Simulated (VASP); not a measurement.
# Density of states for 5 compounds in the zincblende structure

LDA, VASP 6.6.1. Cutoff, mesh and other numerical settings are chosen for each system.

| System | Gap on the mesh (eV) |
|---|---|
| InP | 0.510 |
| ZnS | 1.890 |
| GaAs | 0.331 |
| ZnSe | 1.069 |
| CdTe | 0.651 |

Limits: Spin-orbit coupling is left out, which matters most with heavy elements.

## Input for GaAs

INCAR.step1:
```
ALGO = Normal
EDIFF = 1E-6
EFERMI = MIDGAP
ENCUT = 460
GGA = CA
GGA_COMPAT = F
ISMEAR = 0
LASPH = T
LCHARG = T
LREAL = F
LWAVE = F
NBANDS = 25
NELM = 120
PREC = Accurate
SIGMA = 0.03
```

INCAR.step2:
```
ALGO = Normal
EDIFF = 1E-6
EFERMI = MIDGAP
EMAX = 11.9699
EMIN = -10.0301
ENCUT = 460
GGA = CA
GGA_COMPAT = F
ICHARG = 11
ISMEAR = -5
LASPH = T
LCHARG = F
LORBIT = 11
LREAL = F
LWAVE = F
NBANDS = 25
NEDOS = 4001
NELM = 120
PREC = Accurate
```

KPOINTS.step1:
```
k-points
0
Gamma
  7 7 7
```

KPOINTS.step2:
```
Automatic mesh
0
Gamma
  20 20 20
  0 0 0
```

POSCAR:
```
GaAs
1.0
    0.0000000000      2.8268500000      2.8268500000
    2.8268500000      0.0000000000      2.8268500000
    2.8268500000      2.8268500000      0.0000000000
As Ga
1 1
Direct
    0.7500000000      0.7500000000      0.7500000000
    0.0000000000      0.0000000000      0.0000000000
```

Commands (each step's output is kept before the next begins):
```
cat potpaw_LDA.64/As/POTCAR potpaw_LDA.64/Ga_d/POTCAR > POTCAR
cp INCAR.step1 INCAR
cp KPOINTS.step1 KPOINTS
mpirun -np 1 vasp_std > vasp.out
cp INCAR.step2 INCAR
cp KPOINTS.step2 KPOINTS
mpirun -np 1 vasp_std > vasp.out
```

Time and hardware: 5 timed runs behind this (inputs of 2 atoms) took 55 s to 2.9 min of wall time each (median 2.1 min), on one MPI rank of Intel Xeon 6975P-C (Granite Rapids) or Intel Xeon Platinum 8259CL (Skylake/Cascade Lake). The hosts were shared, so the times are rough.
